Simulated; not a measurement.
# BaTiO$_{3}$: stiffness from a series of strains

```yaml
crystal:
  lattice:
    - [3.99980, 0.00000, 0.00000]
    - [0.00000, 3.99980, 0.00000]
    - [0.00000, 0.00000, 4.01800]
  atoms:
    - { symbol: Ba, position: [0.00000, 0.00000, 0.00000] }
    - { symbol: Ti, position: [0.50000, 0.50000, 0.48200] }
    - { symbol: O, position: [0.50000, 0.50000, 0.01600] }
    - { symbol: O, position: [0.50000, 0.00000, 0.51500] }
    - { symbol: O, position: [0.00000, 0.50000, 0.51500] }
```

Atom numbers follow the list: Ba1, Ti2, O3, O4, O5.

The geometry is COD entry 2100858, unchecked; take it as a test cell.

No spin–orbit coupling, which matters for the heavy atoms here.

The calculation used DFT, PBEsol, all-electron LAPW, scalar-relativistic.

Numerical set-up: a Γ-centred 7×7×7 k mesh, Fermi–Dirac smearing of 0.08 eV, basis error target 1 meV/atom, no spin polarisation.

The strain is applied along the Cartesian axes of the cell as listed (the other components stay zero). Fractional coordinates are held (clamped ions).

σ is the change of stress from the unstrained cell, whose pressure is -3.60 GPa (positive in compression); in σ tension is positive, so slopes are stress–strain coefficients at that pressure.

Only quantities that a quadratic follows smoothly over the whole series are listed; rougher ones are left out.

```tsv
εxx = εyy	σzz (GPa)	σxx (GPa)
-0.0300	-6.83	-13.72
-0.0200	-4.37	-8.57
-0.0100	-2.10	-4.02
0.0000	0.00	0.00
0.0100	1.93	3.54
0.0300	5.34	9.39
```

(1) Fit the series and read off the stiffness at zero strain.

(2) One run, at εxx = εyy = 0.0200, is withheld. Predict its row.

Results:

(1) Least-squares fits y = p0 + p1 x + p2 x² to the rows give σzz (GPa): p1 = 203, p2 = -830; σxx (GPa): p1 = 384, p2 = -2400. So C13 + C23 = 203 GPa and C11 + C12 = 384 GPa, for these axes.

(2) The fits give 3.72, 6.73; the run gave 3.71, 6.66.

Cost: 7 timed runs behind this (inputs of 5 atoms) took 30 to 97 s of wall time each (median 77 s), on 2 threads of various Arm Neoverse and Intel Xeon processors. Launch command: `dft run input.yaml --threads 2 --pin off --max-ram 8192MiB --backend cpu --events-out ev --progress --plain --runs-dir out`. The hosts were shared, so the times are rough. The program was a development build.
